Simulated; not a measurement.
## Nb3N5 — electric field gradients

The cell is a computed structure from the Materials Project (it need not be an observed phase).

```cif
data_Nb3N5
_symmetry_space_group_name_H-M 'Cmcm'
_symmetry_Int_Tables_number 63
_cell_length_a 3.8993
_cell_length_b 10.3988
_cell_length_c 10.3936
_cell_angle_alpha 90.000
_cell_angle_beta 90.000
_cell_angle_gamma 90.000
loop_
_atom_site_label
_atom_site_type_symbol
_atom_site_symmetry_multiplicity
_atom_site_Wyckoff_symbol
_atom_site_fract_x
_atom_site_fract_y
_atom_site_fract_z
Nb1 Nb 8 f 0.5000 0.6308 0.4403
Nb3 Nb 4 c 0.5000 0.7023 0.7500
N7 N 8 f 0.5000 0.8088 0.9254
N8 N 8 f 0.5000 0.5474 0.6196
N11 N 4 c 0.5000 0.7355 0.2500
```

One atom of each set is listed; the run and its k-mesh use a cell of 16 atoms with edges of 5.55, 5.55, 10.39 Å.

All values are calculated (DFT, r2SCAN, plane waves and PAW, scalar-relativistic, 500 eV cutoff, Γ-centred 8×8×3 k-points, Fermi–Dirac smearing 0.02 eV), not measured.

C_Q = eQV_zz/h, which is 24.18 MHz for Q = 1 b and V_zz = 10²¹ V/m²; η = (V_xx − V_yy)/V_zz.

Nb-93: I = 9/2, Q = -320.0 mb; ¹⁴N: I = 1, Q = 20.44 mb. Nuclear quadrupole moments: year-2017 set (Pyykkö).

(1) Which values are expected at the nuclei?

Answers

(1) 

| site | atoms | first shell | V_xx, V_yy, V_zz (10²¹ V/m²) | η | C_Q (MHz) |
| --- | --- | --- | --- | --- | --- |
| Nb1 | 4 | 6 N at 1.96–2.32 Å | -0.55, -3.23, 3.78 | 0.71 | -29.2 |
| Nb3 | 2 | 6 N at 2.05–2.13 Å | -0.12, -3.51, 3.63 | 0.93 | -28.1 |
| N7 | 4 | 4 Nb at 2.05–2.32 Å | -0.13, -0.38, 0.50 | 0.50 | 0.248 |
| N8 | 4 | 3 Nb at 1.96–2.10 Å | 0.61, 1.92, -2.52 | 0.52 | -1.25 |
| N11 | 2 | 4 Nb at 2.05–2.26 Å | -0.12, -0.77, 0.90 | 0.73 | 0.444 |

At this cell the r2SCAN pressure is -6 GPa, so with r2SCAN the cell would shrink if it were relaxed. The entry's cell may itself be off. The largest force is 0.4 eV/Å, so the atoms aren't at the calculated equilibrium and relaxing them would move these values. Without spin–orbit coupling (the program notes it for Nb) the gradients can shift by some per cent, and by up to a factor of two, as the program warns. Where η is near 1 the sign of V_zz means little.

Run time: the run behind this (16 atoms in its input) took 2 min (wall time) on one thread of Arm Neoverse V2. Command: `dft run input.yaml --threads 1 --pin off --max-ram 2560MiB --backend cpu --events-out ev --progress --plain --runs-dir out`. The host was shared, and the program was a development build.
